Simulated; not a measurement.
## Defect calculation, host WSe2

The calculation used DFT PBE+D3(BJ), scalar-relativistic, plane waves, PAW. (420 eV cutoff, 3×3×2 k-mesh, shifted by half a step, Gaussian smearing of 0.01 eV, collinear spin in charge 0 alone)

Host crystal, relaxed:

```xyz
6
Lattice="3.2790 0.0000 0.0000 -1.6395 2.8397 0.0000 0.0000 0.0000 12.7928" Properties=species:S:1:pos:R:3 pbc="T T T"
W     1.6395    0.9466    3.1984
W     0.0000    1.8932    9.5944
Se    0.0000    1.8932    4.8827
Se    1.6395    0.9466   11.2787
Se    0.0000    1.8932    1.5141
Se    1.6395    0.9466    7.9101
```

Supercell of 24 atoms, rows in host cell vectors: 2 0 0; -2 -2 0; 0 0 -1. Atoms relax at the host's cell from a start displaced at random by 0.05 Å near the defect, so other minima may exist. The cell is small, so energies carry finite-size errors of tenths of an eV. The host's Kohn–Sham gap is 0.87 eV. Atoms are taken from and returned to the elements' standard states. Charged cells are corrected for image charges with the computed static dielectric tensor (mean 13.2) and aligned with the host's potential at far atoms (alignment terms reach 0.16 eV; the program doubts the alignment in some charges, where it is up to 0.16 eV). No band-filling term is added, and the Fermi level counts from the host's valence band top.

Spin-orbit coupling is left out, which matters for the bands and energies of heavy elements.

The defect is a foreign atom on a Se site at (0.333, 0.667, 0.382) of the host cell.

| charge | E_f at the valence band top (eV) | over the neutral state (eV) | moment (μB) | largest move (Å) | atoms near the site |
| --- | --- | --- | --- | --- | --- |
| +1 | 1.90 | 0.39 | 0.00 | 0.11 | 1 W at 2.56 Å, 2 W at 2.57 Å |
| 0 | 1.50 | 0.00 | 0.11 | 0.09 | 1 W at 2.54 Å, 2 W at 2.56 Å |
| -1 | 1.51 | 0.01 | 0.00 | 0.06 | 3 W at 2.56 Å |

Among the charges computed the stable one is 0 at the valence band top, changing to -1 at 0.01 eV. In charge +1 the extra carrier would gain by moving to a band edge of the host, so it isn't bound in the gap. In charge +1, 0 the cell has partly filled bands: a level of the defect may be part filled, the carrier may sit in the host's bands, or levels may cross between the k points, so transitions that involve it are doubtful. Fractional moments come from partly filled bands of the small cell.

Problem. Which element is it? Judge by the nearest distance in charge 0 and covalent radii.
A. Cs
B. As
C. Te
D. Tl
E. Ca

Solution. B. The nearest neighbour is W at 2.54 Å, and the summed covalent radii with W are 2.81 Å for As, 3.38 Å for Ca, 4.06 Å for Cs, 3.00 Å for Te, 3.07 Å for Tl, so As fits best. Bonds can miss such sums by a tenth of an ångström or more.

Wall-clock times, where recorded: PBE+D3(BJ) single point (24 atoms), 4.4 s on 4 threads of Intel Xeon 6975P-C (Granite Rapids); PBE+D3(BJ) cell relaxation (2 atoms), 92 s on one thread of Intel Xeon Platinum 8259CL (Skylake/Cascade Lake); PBE+D3(BJ) relaxation (3 runs, 24 atoms), 77 s to 4.1 min each on 4 threads of Intel Xeon 6975P-C (Granite Rapids). Launch command of the longest: `dft run input.yaml --threads 4 --pin off --max-ram 10240MiB --backend cpu --events-out ev --progress --plain --runs-dir out`. This isn't a like-for-like benchmark. The machines were shared with other jobs. The program was a development build.
